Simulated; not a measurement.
**Two states of CaCrF$_{6}$**

```xyz
8
Lattice="2.6533 1.5319 4.6917 -2.6533 1.5319 4.6917 0.0000 -3.0638 4.6917" Properties=species:S:1:pos:R:3 pbc="T T T"
Cr    0.0000    0.0000    0.0000
Ca    0.0000    0.0000    7.0375
F    -1.0878   -1.5319    8.3277
F     1.8706   -0.1762    8.3277
F    -0.7827    1.7080    8.3277
F     1.0878    1.5319    5.7473
F    -1.8706    0.1762    5.7473
F     0.7827   -1.7080    5.7473
```

The numbers come from plane-wave PAW DFT: r2SCAN, 500 eV, 4×4×4 Γ-centred k points, fermi-dirac occupations (width 0.1 eV). Nothing was relaxed.

State A: Cr1 up (collinear spin). State B: no moments (no spin polarisation).

Problem. Compare the two self-consistent states.

Solution. State A is lower by 208.9 meV an atom at zero smearing; in free energy at this smearing B lies +186.8 meV an atom from A.

| state | free energy (meV/atom) | largest moment in a small sphere (μB) | net moment (μB/cell) | gap on mesh (eV) | pressure (GPa) | largest force (eV/Å) |
| --- | --- | --- | --- | --- | --- | --- |
| A | 0.0 | 1.70 | 2.00 | 0.65 | -7.0 | 1.25 |
| B | 186.8 | 0.00 | 0.00 | metal | -7.6 | 1.35 |

Origin: a database entry at a rescaled volume. Caveats: the Fermi level lies in a narrow band between gaps, which spin or distortion may split; the k mesh is coarse if the cell is a metal.

Timing: of two timed runs behind this (inputs of 8 atoms), the shorter needed 2.2 min of wall time and the longer 2.7 min, on one thread (processor not recorded). The program was a development build.
